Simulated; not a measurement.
Space group P3m1 (No. 156). a = 4.486 Å, b = 4.486 Å, c = 7.341 Å, α = 90.00°, β = 90.00°, γ = 120.00°
```
atom site symmetry x y z
  Cd    1c       3m.  0.6667  0.3333  0.4835
  Cd    1a       3m.  0.0000  0.0000  0.0151
  Te    1a       3m.  0.0000  0.0000  0.6279
  Se    1c       3m.  0.6667  0.3333  0.1215
```

Equation of state of this Cd₂TeSe structure (not necessarily the ground state), with shape and atoms relaxed at each volume where symmetry leaves them free. These are results of DFT r2SCAN, scalar-relativistic, plane waves, PAW, not measurements.

Plane waves to 500 eV, a k mesh through Γ of 9×9×4 on the computed 4-atom cell and Gaussian smearing (0.02 eV); no spin polarisation.

```
V (Å³/atom) E − E(largest V) (meV/atom) P (GPa) gap on mesh (eV)
     30.069                         3.67     3.19              0.75
     31.029                       -10.12     1.46              0.71
     31.989                       -14.40     0.00              0.67
     32.948                       -10.61    -1.23              0.62
     33.908                         0.00    -2.28              0.57
```

Question: Fit a third-order Birch–Murnaghan equation to E(V).

Answer: V0 = 31.99 Å³/atom, B0 = 45 GPa, B0' = 4.5.

Spin-orbit coupling is left out, which matters for the bands of heavy elements.

Cost: 5 runs of about 6.8 core-minutes in all, on Intel Xeon 6975P-C (Granite Rapids) (shared hosts).